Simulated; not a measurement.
# CsH: one input, then a changed one

The cell is the one relaxed in the Materials Project (mp-632319), not relaxed further here; entries there can be hypothetical. The listed cell was then made from it by scaling, straining or moving an atom.

First run: DFT, r2SCAN, all-electron LAPW, scalar-relativistic.

Command: `dft run input.yaml --threads 1 --pin off --max-ram 2048MiB --backend cpu --events-out ev --progress --plain --runs-dir out` The run took about 4.6 s on 1 thread of a shared machine.

```yaml
crystal:
  lattice:
    - [3.7668020984, 0.0, 0.0]
    - [0.0, 3.7668020984, 0.0]
    - [0.0, 0.0, 3.7668020984]
  atoms:
    - { symbol: Cs, position: [0.0, 0.0, 0.0] }
    - { symbol: H, position: [0.5, 0.5, 0.5] }
kpoints:
  mp_grid: { grid: [8, 8, 8] }
scf:
  occupations: { method: fermi_dirac, width: 0.01 }
hamiltonian:
  xc: r2scan
  pseudopotentials: { kind: all_electron, lapw: { basis_error: 0.0005 } }
output:
  forces: true
  stress: true
  eigenvalues: true
```

Result: converged; pressure 0.57 GPa; gap on the k mesh 3.17 eV; 8 SCF iterations.

No spin–orbit coupling, which matters for the heavy atoms here.

The input is then changed:

```diff
@@ -7,6 +7,7 @@
     - { symbol: Cs, position: [0.0, 0.0, 0.0] }
     - { symbol: H, position: [0.5, 0.5, 0.5] }
+  symmetry: { detect: false }
 kpoints:
-  mp_grid: { grid: [8, 8, 8] }
+  mp_grid: { grid: [4, 4, 4] }
 scf:
   occupations: { method: fermi_dirac, width: 0.01 }
```

Predict the outcome of the changed run.

It converged; pressure 0.59 GPa; gap on the k mesh 3.17 eV; 8 SCF iterations.

The results part of its log:

```
SCF 1 converged in 8 iterations: F = -211929.668556 eV  dr2 = 4.59e-9
SCF converged after 8 iterations
Free energy (F): -211929.668556 eV
Harris-Foulkes:  -211929.668556 eV  (|F-HF|=1.69e-9)
Internal energy: -211929.668556 eV  (E = F + TS)
E sigma→0 (E₀):  -211929.668556 eV
Fermi energy:    8.365392 eV
--- Per-component energies (eV) ---
  E_band       = -1576.680586
  E_kinetic    = 225277.884540
  E_xc         = -5279.745297
  E_electrostatic = -431927.807799  (all electrons and nuclei)
  E_smearing   = -0.000000  (= −TS)
  E_closure    = 0.000000  (closes the sum)
  Σ components = -211929.668556   (vs F -211929.668556, Δ=0.00e0)
  Basis errors (estimates in eV, not in F): energy 1.8e-4 per atom: plane waves 1.5e-4 (9.1e-5 summed), levels above the bands 4.0e-241, relativity 1.6e-7, radial functions 2.4e-5, core shells 9.9e-7; eigenvalues (radial functions only) 3.1e-5; not estimated: angular momenta, meshes, grids; target (lapw.basis_error) 5.0e-4; muffin-tin radii H 1.379 Å, Cs 1.883 Å
--- Forces (eV/Å), atoms counted from 1 ---
  atom   1  Cs    -0.00000000     0.00000000    -0.00000000
  atom   2  H      0.00000000    -0.00000000    -0.00000000
  max |Σ_I F_I| component: 4.00e-13 eV/Å
--- Stress (GPa, compression-positive) ---
        0.587810       0.000002       0.000001
        0.000002       0.587809       0.000001
        0.000001       0.000001       0.587730
  P = ⅓ Tr σ = 0.5878 GPa (5.878 kbar)
--- Band table (eV; the first three rows and the last of 36) ---
  k-point 0: bands = ["-152.1180", "-152.1180", "-152.1180", "-63.4165", "-63.4165", "-63.4108", "-63.4108", "-63.4108", "-15.6241", "-1.2375", "-1.2375", "-1.2375", "4.9032", "10.6384", "10.6384", "15.1580", "17.1246"]
  k-point 1: bands = ["-152.1180", "-152.1180", "-152.1180", "-63.4165", "-63.4163", "-63.4108", "-63.4108", "-63.4108", "-15.5322", "-2.1646", "-1.1523", "-1.1523", "5.7100", "10.9950", "11.2185", "14.6019", "14.6322"]
  k-point 2: bands = ["-152.1180", "-152.1180", "-152.1180", "-63.4165", "-63.4160", "-63.4109", "-63.4109", "-63.4108", "-15.4364", "-2.9165", "-1.0642", "-1.0642", "6.6157", "10.1392", "11.4604", "13.5305", "13.5305"]
  k-point 35: bands = ["-152.1180", "-152.1180", "-152.1180", "-63.4157", "-63.4157", "-63.4110", "-63.4110", "-63.4110", "-15.0870", "-2.3149", "-2.3149", "-2.3149", "6.7866", "9.9552", "9.9552", "9.9552", "19.2354"]
```
